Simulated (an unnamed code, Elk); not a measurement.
As: computed DOS

```
As
1.0
     1.87975    1.08527    3.48577
    -1.87975    1.08527    3.48577
     0.00000   -2.17055    3.48577
As
2
Direct
  0.22754 0.22754 0.22754
  0.77246 0.77246 0.77246
```

Conventional cell: a = 3.759 Å, b = 3.759 Å, c = 10.457 Å, α = 90.00°, β = 90.00°, γ = 120.00°. Around As (atom 1) lie 3 As at 2.52 Å.

The structure is an experimental refinement, used without relaxation.

The calculation used DFT, PBE, all-electron APW+lo, Dirac cores, scalar-relativistic bands in Elk 11.2.3 with local patches.

Numerical set-up: a Γ-centred 9×9×9 k mesh, Fermi–Dirac smearing of 0.0272 eV, R·Kmax = 8 on the mean sphere radius, lmax = 10, no spin polarisation; the unnamed code's LAPW agrees with Elk's plain run of this crystal in finding no gap (where the two part, Elk's levels and gaps are left out).

States per eV and cell, averaged over 0.6 eV, from -5.5 to 3.5 eV, with energies (bin centres) from the Fermi level; empty bins are left out. The partial columns, the largest 3 alone, are parts inside the muffin-tin spheres by angular momentum, or the part between the spheres (interstitial), summed over atoms of an element.

```csv
E (eV),total,interstitial,As p,As s
-5.3,0.75,0.42,0.30,0.02
-4.8,0.93,0.50,0.39,0.03
-4.2,1.34,0.69,0.59,0.04
-3.6,1.40,0.69,0.63,0.04
-3.0,1.42,0.68,0.66,0.06
-2.4,1.29,0.59,0.62,0.06
-1.9,1.11,0.49,0.52,0.07
-1.3,0.77,0.34,0.34,0.07
-0.7,0.48,0.21,0.20,0.06
-0.1,0.09,0.04,0.04,0.01
0.5,0.24,0.12,0.08,0.03
1.0,1.32,0.63,0.51,0.12
1.6,1.63,0.78,0.66,0.11
2.2,1.69,0.83,0.68,0.07
2.8,1.11,0.50,0.51,0.04
3.3,1.18,0.52,0.57,0.03
```

Task: Which of the resolved shells contributes most within 0.3 eV of the Fermi level?

Result: As p, with 36 % of all states there; As s follows with 14 %.

Wall time of the runs with 2 atoms in the input: unnamed code, 65 s. They ran on one thread (processor not recorded). The unnamed code was a development build.
